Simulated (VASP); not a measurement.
# Al2Ru (I4/mmm) in VASP: settings compared

Aim: see how the results for Al2Ru move with the level of theory and the settings. Levels: PBEsol, PBE. Tasks: single point.

All numbers are computed with VASP 6.6.1; they aren't measurements. Logs are shortened: lines on timing, memory, paths and dates and some standing lists are left out, and cuts for length are marked.

## (1) Starting point

It takes space group I4/mmm (No. 139, tetragonal). The conventional cell has a = 3.121 Å, b = 3.121 Å, c = 8.444 Å, α = 90.00°, β = 90.00°, γ = 90.00°. Around Ru (site symmetry 4/mmm) lie 10 Al at 2.58 to 2.88 Å. Al (site symmetry 4mm) has 5 Ru at 2.58 to 2.88 Å and 5 Al at 2.69 Å as nearest neighbours.

The cell comes from a database or a generator and needn't be the stable form of this composition.

## (2) Single point, PBEsol

The input, INCAR:

```
SYSTEM = Al2Ru
PREC = Accurate
ENCUT = 500
EDIFF = 1E-6
ISMEAR = 0
SIGMA = 0.02
LREAL = .FALSE.
LASPH = .TRUE.
NELM = 60
ALGO = Normal
ISIF = 2
LWAVE = .FALSE.
LCHARG = .TRUE.
GGA = PS
LELF = .TRUE.
LVHAR = .TRUE.
```

The input, KPOINTS:

```
Automatic mesh
0
G
  12 12 12
  0 0 0
```

The input, POSCAR:

```
Al2Ru
4.7638
   -0.327558172048      0.327558172048      0.886226455771
    0.327558172048     -0.327558172048      0.886226455771
    0.327558172048      0.327558172048     -0.886226455771
Ru Al
1 2
Direct
    0.0000000000      0.0000000000      0.0000000000
    0.3407978100      0.3407978100      0.0000000000
    0.6592021900      0.6592021900      0.0000000000
```

Potentials or basis: VASP PAW PBE potentials, release 64 (Ru, Al).

Command:

```console
> cat potpaw_PBE.64/Ru/POTCAR potpaw_PBE.64/Al/POTCAR > POTCAR
> mpirun -np 1 vasp_std > vasp.out
```

OUTCAR:

```text
SYSTEM = Al2Ru
   PREC = Accurate
   ENCUT = 500
   EDIFF = 1E-6
   ISMEAR = 0
   LREAL = .FALSE.
   LASPH = .TRUE.
   NELM = 60
   ISIF = 2
   GGA = PS

 ion  position               nearest neighbor table
   1  0.000  0.000  0.000-   3 2.58   3 2.58   2 2.58   3 2.58   2 2.58   2 2.58   3 2.58   2 2.58
                             2 2.88   3 2.88
   2  0.341  0.341  0.000-   1 2.58   1 2.58   1 2.58   1 2.58   3 2.69   3 2.69   3 2.69   3 2.69
                             3 2.69   1 2.88
   3  0.659  0.659  0.000-   1 2.58   1 2.58   1 2.58   1 2.58   2 2.69   2 2.69   2 2.69   2 2.69
                             2 2.69   1 2.88

  LATTYP: Found a body centered tetragonal cell.
 ALAT       =     3.1208432400
 C/A-ratio  =     2.7055544065

  Lattice vectors:

 A1 = (  -1.5604216200,   1.5604216200,   4.2218055900)
 A2 = (   1.5604216200,  -1.5604216200,   4.2218055900)
 A3 = (   1.5604216200,   1.5604216200,  -4.2218055900)

Analysis of symmetry for initial positions (statically):
=====================================================================
 Subroutine PRICEL returns:
 Original cell was already a primitive cell.

 Routine SETGRP: Setting up the symmetry group for a
 body centered tetragonal supercell.

 Subroutine GETGRP returns: Found 16 space group operations
 (whereof 16 operations were pure point group operations)
 out of a pool of 16 trial point group operations.

The static configuration has the point symmetry D_4h.

Analysis of symmetry for dynamics (positions and initial velocities):
=====================================================================
 Subroutine PRICEL returns:
 Original cell was already a primitive cell.

 Routine SETGRP: Setting up the symmetry group for a
 body centered tetragonal supercell.

 Subroutine GETGRP returns: Found 16 space group operations
 (whereof 16 operations were pure point group operations)
 out of a pool of 16 trial point group operations.

The dynamic configuration has the point symmetry D_4h.

 Subroutine INISYM returns: Found 16 space group operations
 (whereof 16 operations are pure point group operations),
 and found     1 'primitive' translations

----------------------------------------------------------------------------------------

                                     Primitive cell

  volume of cell :      41.1190

  direct lattice vectors                    reciprocal lattice vectors
    -1.560421620  1.560421620  4.221805590     0.000000000  0.320426219  0.118432739
     1.560421620 -1.560421620  4.221805590     0.320426219  0.000000000  0.118432739
     1.560421620  1.560421620 -4.221805590     0.320426219  0.320426219  0.000000000
[... 100 lines left out ...]
   EFERMI =   0.00;   METHOD = LEGACY
   ISMEAR =     0;   SIGMA  =   0.02  broadening in eV -4-tet -1-fermi 0-gaus
   EFERMI_NEDOS =   21; number of points for ismear=-14 and -15
   IALGO  =     38    algorithm
   IMIX   =      4    mixing-type and parameters
     AMIX     =   0.40;   BMIX     =  1.00
     AMIX_MAG =   1.60;   BMIX_MAG =  1.00
  volume/ion in A,a.u.               =      13.71        92.49
  Fermi-wavevector in a.u.,A,eV,Ry     =   1.143151  2.160241 17.780003  1.306793
  Thomas-Fermi vector in A             =   2.279847
   LORBIT       =      0    0 simple, 1 ext, 2 COOP (PROOUT), +10 PAW based schemes
   GGA     = PS    functional components
   LHFCALC =     F    Hartree Fock is set to
   AEXX    =    0.0000 exact exchange contribution
   IVDW    =     0    specifies the selected vdW correction
   LEPSILON=     F    determine dielectric tensor
   LRPA    =     F    only Hartree local field effects (RPA)
 non-spin polarized calculation
 Gauss-broadening in eV      SIGMA  =   0.02
  energy-cutoff  :      500.00
  volume of cell :       41.12
 maximum number of plane-waves:      1060
   NGX = 17   NGY = 17   NGZ = 17

 number of electron      14.0000000 magnetization

 Free energy of the ion-electron system (eV)
  ---------------------------------------------------
  ext. energy  EPLUGINS =         0.00000000
  ---------------------------------------------------
  free energy    TOTEN  =       -20.33081478 eV

  energy without entropy =      -20.33081252  energy(sigma->0) =      -20.33081365

 E-fermi :  10.4632     XC(G=0): -11.9116

 val. band max:       10.4274883945   @ k =   0.5000   0.5000   0.1667
 cond. band min:      10.5021444971   @ k =  -0.4167  -0.4167   0.0833
 fundamental gap:      0.0746561026
 Fermi energy:        10.4631551636

 k-point     1 :       0.0000    0.0000    0.0000
  band No.  band energies     occupation
      1      -0.4913      2.00000
      2       4.9996      2.00000
      3       6.5953      2.00000
      4       8.4438      2.00000
      5       8.4480      2.00000
      6       8.4480      2.00000
      7       9.4719      2.00000
      8      12.8302      0.00000
      9      15.0943      0.00000
     10      16.5367      0.00000
     11      16.5368      0.00000
[... 309 lines left out ...]
 k-point    24 :      -0.4167    0.1667    0.0000
  band No.  band energies     occupation
      1       2.6372      2.00000
      2       4.8917      2.00000
      3       6.3453      2.00000
      4       6.7872      2.00000
      5       7.7042      2.00000
      6       8.3836      2.00000
      7       9.4224      2.00000
      8      11.4815      0.00000
      9      13.3823      0.00000
     10      14.8112      0.00000
     11      15.0850      0.00000

 [... further k-points ...]

------------------------ aborting loop because EDIFF is reached ----------------------------------------

  FORCE on cell =-STRESS in cart. coord.  units (eV):
  Direction    XX          YY          ZZ          XY          YZ          ZX
  --------------------------------------------------------------------------------------
  -------------------------------------------------------------------------------------
  Total       -0.0304816     -0.0304816     -0.1655108      0.0000000      0.0000000      0.0000000
  in kB       -1.1876983     -1.1876983     -6.4490357      0.0000000      0.0000000      0.0000000
  external PRESSURE =      -2.9414775 kB  Pullay stress =       0.0000000 kB

 VOLUME and BASIS-vectors are now :
 -----------------------------------------------------------------------------
  energy-cutoff  :      500.00
  volume of cell :       41.12
      direct lattice vectors                 reciprocal lattice vectors
    -1.560421620  1.560421620  4.221805590     0.000000000  0.320426219  0.118432739
     1.560421620 -1.560421620  4.221805590     0.320426219  0.000000000  0.118432739
     1.560421620  1.560421620 -4.221805590     0.320426219  0.320426219  0.000000000

 POSITION                                       TOTAL-FORCE (eV/Angst)
 -----------------------------------------------------------------------------------
      0.00000      0.00000      0.00000         0.000000      0.000000     -0.000000
      0.00000      0.00000      2.87756        -0.000000     -0.000000      0.031476
      0.00000      0.00000      5.56605         0.000000      0.000000     -0.031476
 -----------------------------------------------------------------------------------
    total drift:                                0.000000     -0.000000      0.000000

  FREE ENERGIE OF THE ION-ELECTRON SYSTEM (eV)
  ---------------------------------------------------
  free  energy   TOTEN  =       -20.3308147785 eV

  energy  without entropy=      -20.3308125245  energy(sigma->0) =      -20.33081365
```

OSZICAR:

```text
N       E                     dE             d eps       ncg     rms          rms(c)
DAV:   1     0.359493929937E+02    0.35949E+02   -0.58943E+03  3778   0.105E+03
DAV:   2    -0.195192361028E+02   -0.55469E+02   -0.50888E+02  3858   0.177E+02
DAV:   3    -0.212655212553E+02   -0.17463E+01   -0.17270E+01  4460   0.315E+01
DAV:   4    -0.212845858163E+02   -0.19065E-01   -0.19058E-01  4006   0.362E+00
DAV:   5    -0.212848929469E+02   -0.30713E-03   -0.30712E-03  4464   0.483E-01    0.131E+01
DAV:   6    -0.206795605591E+02    0.60533E+00   -0.69908E+00  3963   0.227E+01    0.308E+00
DAV:   7    -0.204171648862E+02    0.26240E+00   -0.20857E+00  3856   0.122E+01    0.320E+00
DAV:   8    -0.203351317175E+02    0.82033E-01   -0.18524E-01  3988   0.424E+00    0.440E-01
DAV:   9    -0.203310410195E+02    0.40907E-02   -0.43173E-03  4159   0.516E-01    0.228E-01
DAV:  10    -0.203308359296E+02    0.20509E-03   -0.57156E-04  4004   0.183E-01    0.777E-02
DAV:  11    -0.203308177839E+02    0.18146E-04   -0.18142E-04  4084   0.120E-01    0.327E-02
DAV:  12    -0.203308152785E+02    0.25054E-05   -0.94753E-06  4024   0.296E-02    0.652E-03
DAV:  13    -0.203308147785E+02    0.49997E-06   -0.12507E-06  1961   0.953E-03
   1 F= -.20330815E+02 E0= -.20330814E+02  d E =-.225405E-05
```

stdout:

```text
POSCAR found type information on POSCAR RuAl
 POSCAR found :  2 types and       3 ions
 scaLAPACK will be used
 -----------------------------------------------------------------------------
|                                                                             |
|                                                                             |
|     You enforced a specific xc type in the INCAR file but a different       |
|     I HOPE YOU KNOW WHAT YOU ARE DOING!                                     |
|                                                                             |
 -----------------------------------------------------------------------------

 LDA part: xc-table for (Slater+PW92), standard interpolation
 POSCAR, INCAR and KPOINTS ok, starting setup
 FFT: planning ... GRIDC
 FFT: planning ... GRID_SOFT
 FFT: planning ... GRID
 WAVECAR not read
 entering main loop
```

Run time: 72 s. Hardware: 1 thread of Intel Xeon Platinum 8488C (Sapphire Rapids), shared host; peak memory 0.25 GiB.

Results:

- Free energy: -20.3308 eV
- Pressure: -0.3 GPa
- Largest force: 0.031 eV/Å
- Band gap on the k mesh: none (metal or under the smearing width)

Forces on the atoms (eV/Å):
```
Ru   0.000  0.000  0.000
Al   0.000  0.000  0.031
Al   0.000  0.000 -0.031
```

Caveat: the PAW data sets were made with another functional, which shifts forces and pressure a little.

## (3) Single point, PBEsol

The input, run.py:

```python
from ase.calculators.vasp import Vasp
from ase.dft.bandgap import bandgap
from ase.io import read

atoms = read('Al2Ru.xyz')
calc = Vasp(
    directory='calc',
    xc='pbesol',
    pp='PBE',
    setups='minimal',
    prec='Accurate',
    encut=500,
    ediff=1e-06,
    ismear=0,
    sigma=0.02,
    lreal=False,
    lasph=True,
    nelm=60,
    algo='Fast',
    isif=2,
    lwave=False,
    lcharg=False,
    kpts=[12, 12, 12],
    gamma=True,
    nbands=14,
)
atoms.calc = calc

print('energy (eV):', atoms.get_potential_energy())
print('free energy (eV):', atoms.get_potential_energy(force_consistent=True))
print('forces (eV/A):')
print(atoms.get_forces())
print('stress (eV/A^3, Voigt):', atoms.get_stress())
print('Fermi level (eV):', calc.get_fermi_level())
gap, top, bottom = bandgap(calc)
print('band gap (eV):', gap, 'from (spin, k, band)', top, 'to', bottom)
```

The input, Al2Ru.xyz:

```xyz
3
Lattice="-1.5604216200 1.5604216200 4.2218055900 1.5604216200 -1.5604216200 4.2218055900 1.5604216200 1.5604216200 -4.2218055900" Properties=species:S:1:pos:R:3 pbc="T T T"
Ru     0.0000000000      0.0000000000      0.0000000000
Al     0.0000000000      0.0000000000      2.8775641986
Al     0.0000000000      0.0000000000      5.5660469814
```

Potentials or basis: VASP PAW PBE potentials, release 64 (Ru, Al).

Command:

```console
> python run.py
```

It took 2.1 min on 1 thread of Intel Xeon Platinum 8488C (Sapphire Rapids), shared host; peak memory 0.27 GiB.

Results (log left out):

| Quantity | Value |
| --- | --- |
| Free energy | -20.3308 eV |
| Pressure | -0.3 GPa |
| Largest force | 0.032 eV/Å |
| Band gap on the k mesh | none (metal or under the smearing width) |

Forces in eV/Å, atoms in the order of the input:
```
Ru   0.000  0.000  0.000
Al   0.000  0.000  0.032
Al   0.000  0.000 -0.032
```

Stress tensor (GPa, compression positive):
```
-0.12  0.00  0.00
 0.00 -0.12  0.00
 0.00  0.00 -0.64
```

Levels at points of the mesh, in eV from the Fermi level:
| k point | band 3 | band 4 | band 5 | band 6 | band 7 | band 8 | band 9 | band 10 | band 11 | band 12 |
| --- | --- | --- | --- | --- | --- | --- | --- | --- | --- | --- |
| (0.00, 0.00, 0.00) | -3.87 | -2.02 | -2.02 | -2.02 | -0.99 | 2.37 | 4.63 | 6.07 | 6.07 | 6.21 |
| (0.50, 0.00, 0.00) | -4.65 | -2.96 | -2.78 | -2.59 | -1.45 | 0.55 | 3.02 | 5.07 | 6.96 | 8.45 |
| (0.50, 0.50, 0.00) | -3.51 | -3.45 | -3.11 | -1.30 | -0.38 | 0.24 | 1.81 | 1.98 | 4.74 | 5.34 |
| (0.50, 0.50, 0.50) | -4.03 | -2.65 | -1.58 | -1.58 | -0.97 | 3.12 | 3.12 | 6.26 | 6.42 | 8.49 |

Caveat: the PAW data sets were made with another functional, which shifts forces and pressure a little.

## (4) Single point, PBE

The input, INCAR:

```
PREC = Accurate
ENCUT = 900
EDIFF = 1E-8
ISMEAR = 1
SIGMA = 0.05
LREAL = F
LASPH = T
NELM = 100
ALGO = Normal
ISIF = 2
LWAVE = F
LCHARG = F
GGA = PE
ADDGRID = F
```

The input, KPOINTS:

```
regular mesh
0
Gamma
  10 10 10
```

The input, POSCAR:

```
Al2Ru
1.0
   -1.5604216200      1.5604216200      4.2218055900
    1.5604216200     -1.5604216200      4.2218055900
    1.5604216200      1.5604216200     -4.2218055900
Ru Al
1 2
Direct
    0.0000000000      0.0000000000      0.0000000000
    0.3407978100      0.3407978100      0.0000000000
    0.6592021900      0.6592021900      0.0000000000
```

Potentials or basis: VASP PAW PBE potentials, release 64 (Ru_pv, Al).

Command:

```console
> cat potpaw_PBE.64/Ru_pv/POTCAR potpaw_PBE.64/Al/POTCAR > POTCAR
> mpirun -np 1 vasp_std > vasp.out
```

Wall time 2.5 min (1 thread of Intel Xeon 6975P-C (Granite Rapids), shared host); peak memory 0.39 GiB.

Results (log left out):

```
Free energy            : -18.7027 eV
Pressure               : 4.0 GPa
Largest force          : 0.059 eV/Å
Band gap on the k mesh : none (metal or under the smearing width)
```

Forces in eV/Å, atoms in the order of the input:
```
Ru   0.000  0.000  0.000
Al   0.000  0.000 -0.059
Al   0.000  0.000  0.059
```

Stress tensor (GPa, compression positive):
```
4.28 0.00 0.00
0.00 4.28 0.00
0.00 0.00 3.35
```

Levels at points of the mesh, in eV from the Fermi level:
```tsv
k point	band 6	band 7	band 8	band 9	band 10	band 11	band 12	band 13	band 14
(0.00, 0.00, 0.00)	-3.88	-2.08	-2.08	-2.06	-1.06	2.31	4.59	6.05	6.05
(0.50, 0.00, 0.00)	-4.68	-3.00	-2.83	-2.64	-1.51	0.51	2.97	5.03	6.92
(0.50, 0.50, 0.00)	-3.56	-3.50	-3.16	-1.37	-0.41	0.21	1.75	1.91	4.72
(0.50, 0.50, 0.50)	-4.04	-2.69	-1.64	-1.64	-1.03	3.07	3.07	6.21	6.38
```

## (5) Single point, PBE

The input, INCAR:

```
PREC = Accurate
ENCUT = 250
EDIFF = 1E-6
ISMEAR = 1
SIGMA = 0.1
LREAL = F
LASPH = T
NELM = 100
ALGO = Normal
ISIF = 2
LWAVE = F
LCHARG = F
GGA = PE
ADDGRID = F
```

The input, KPOINTS:

```
regular mesh
0
Gamma
  3 3 3
```

POSCAR is that of step 4.

Command:

```console
> cat potpaw_PBE.64/Ru_pv/POTCAR potpaw_PBE.64/Al/POTCAR > POTCAR
> mpirun -np 1 vasp_std > vasp.out
```

It took 3.3 s on 1 thread of Intel Xeon 6975P-C (Granite Rapids), shared host; peak memory 0.14 GiB.

The run converged, but some of its settings lie outside the range that counts as converged, so its numbers aren't taken as properties of the crystal.

Results:

- Free energy: -18.6979 eV
- Largest force: 0.117 eV/Å
- Band gap on the k mesh: 0.52 eV, indirect (least direct gap 1.50 eV)

Caveat: the k mesh is coarse (spacing up to 0.95 Å⁻¹), so the values aren't converged; the cutoff is under 1.25 times the usual one of these potentials, so pressure, stress and relaxed cells hold a basis-set (Pulay) error; an odd mesh through Γ misses points on the zone boundary, where band edges often lie.

## (6) Single point, PBE

Edit INCAR of step 5 so:

```diff
@@ -1,3 +1,3 @@
 PREC = Accurate
-ENCUT = 250
+ENCUT = 300
 EDIFF = 1E-6
```

KPOINTS is that of step 5.

POSCAR is that of step 5.

Potentials or basis: VASP PAW PBE potentials, release 64 (Ru_pv, Al).

Command:

```console
> cat potpaw_PBE.64/Ru_pv/POTCAR potpaw_PBE.64/Al/POTCAR > POTCAR
> mpirun -np 1 vasp_std > vasp.out
```

It took 3.5 s on 1 thread of Intel Xeon 6975P-C (Granite Rapids), shared host; peak memory 0.15 GiB.

The run converged, but some of its settings lie outside the range that counts as converged, so its numbers aren't taken as properties of the crystal.

Results:

* Free energy: -18.7260 eV
* Pressure: 4.1 GPa
* Largest force: 0.114 eV/Å
* Band gap on the k mesh: 0.52 eV, indirect (least direct gap 1.50 eV)

Caveat: the k mesh is coarse (spacing up to 0.95 Å⁻¹), so the values aren't converged; an odd mesh through Γ misses points on the zone boundary, where band edges often lie.

## (7) For comparison

An earlier run on the cell as given: functional PBE; potentials or basis VASP PAW PBE potentials, release 64 (Ru_pv, Al); cutoff 520 eV; k mesh 12 × 12 × 12; occupations fermi-dirac, width 0.05 eV; no spin polarisation.

* Pressure: 3.9 GPa
* Largest force: 0.055 eV/Å
* Band gap on the k mesh: none (metal or under the smearing width)

## (8) Overview

```csv
level,potentials or basis,k mesh,cutoff (eV),smearing,gap on the mesh (eV),pressure (GPa),largest force (eV/Å)
PBEsol,"VASP PAW PBE potentials, release 64 (Ru, Al)",12 × 12 × 12,500,gaussian 0.02 eV,none,-0.3,0.03
PBE,"VASP PAW PBE potentials, release 64 (Ru_pv, Al)",10 × 10 × 10,900,methfessel-paxton 0.05 eV,none,4.0,0.06
PBE,"VASP PAW PBE potentials, release 64 (Ru_pv, Al)",12 × 12 × 12,520,fermi-dirac 0.05 eV,none,3.9,0.06
```

Alike in all rows: task single point; no spin polarisation; cell as given.

Caveats: the PAW data sets were made with another functional, which shifts forces and pressure a little (some runs).

Total energies depend on the potentials used, so only differences within one code and one set of settings carry meaning.
